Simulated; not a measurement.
The system is Ba2NF.

```
CELL_PARAMETERS angstrom
2.01082 1.16095 6.67510
-2.01082 1.16095 6.67510
0.00000 -2.32190 6.67510
ATOMIC_POSITIONS crystal
Ba 0.24236 0.24236 0.24236
Ba 0.75764 0.75764 0.75764
F 0.00000 0.00000 0.00000
N 0.50000 0.50000 0.50000
```

The cell comes from a database or a generator and needn't be the stable form of this composition.

Program: an electronic-structure code. Alike in all runs: task projected density of states; potentials or basis built-in PAW; no spin polarisation; cell as given; k mesh 5 × 5 × 5; smearing fermi-dirac 0.05 eV.

Q: Order these runs on this cell by their band gap on the k mesh, lowest first.
A. level HSE06; cutoff (eV) 420
B. level PBEsol; cutoff (eV) 420
C. level r2SCAN; cutoff (eV) 500
D. level PBE0; cutoff (eV) 420

A: B (1.14 eV), C (1.41 eV), A (2.11 eV), D (2.83 eV).

Caveats: odd divisions of the mesh miss points on the zone boundary, where band edges often lie, so the gap on the mesh can be too wide; spin-orbit coupling is left out, which moves the levels of the heavy elements; the density of states is complete only up to the lowest level of the last band computed.

A k mesh can miss the band edges.

Timing: 4 timed runs behind this (inputs of 4 atoms) needed 2.6 to 54 s of wall time each, on 2 threads of Intel Xeon 6975P-C (Granite Rapids). Launch command: `dft run input.yaml --threads 2 --pin off --max-ram 5632MiB --backend cpu --events-out ev --progress --plain --runs-dir out`. The hosts were shared, so the times are rough. The program was a development build.
